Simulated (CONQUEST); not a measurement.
# MoP under changes of volume

One of the cells (14.353 Å³/atom); the others are scaled copies at fixed shape and fractional positions:

```
Mo P
1.0
     3.19100    0.00000    0.00000
     0.00000    3.22300    0.00000
     0.00000    0.00000    5.58240
Mo P
2 2
Direct
  0.00000 0.00000 0.00000
  0.00000 0.50000 0.50000
  0.50000 0.00000 0.33333
  0.50000 0.50000 0.83333
```

```yaml
Program: CONQUEST 1.3
Functional: PBEsol
Potentials_or_basis: PseudoDojo NC PBEsol, DZP, grid of 32 × 32 × 60 points
k_mesh: 8 × 8 × 5
Occupations: fermi-dirac, width 0.05 eV
Spin: no spin polarisation
```

```csv
volume (Å³/atom),energy over the lowest point (meV/atom),pressure (GPa),largest force (eV/Å)
13.492,41.67,16.8,0.018
13.779,17.20,10.7,0.015
14.066,?,?,?
14.353,0.00,-0.4,0.020
14.640,4.95,-5.0,0.018
14.927,17.88,-9.2,0.017
15.214,37.69,-12.8,0.010
```

Question: What does the run at 14.066 Å³/atom give?

Answer: Energy over the lowest point 3.54 meV/atom; pressure 4.7 GPa; largest force 0.011 eV/Å.

Worked out: A Birch-Murnaghan fit of order 3 (a polynomial in V^(-2/3)) to the other rows has its minimum at 14.33 Å³/atom with B0 = V·E''(V) = 246 GPa and B' = 4.6 at fixed shape and positions, which overstates the stiffness. It gives 3.70 meV/atom at 14.066 Å³/atom, against the run's 3.54, and -dE/dV = 4.7 GPa, against 4.7.

Energies are extrapolated to zero smearing.

Caveats: the basis of atomic orbitals isn't converged, which shifts pressures, moduli and gaps.

Run times: 7 timed runs behind this (PBEsol equation of state) took 72 to 84 s of wall time each (median 81 s), on one thread of Intel Xeon 6975P-C (Granite Rapids). Launch command: `OMP_NUM_THREADS=1 Conquest`. The hosts were shared with other jobs.
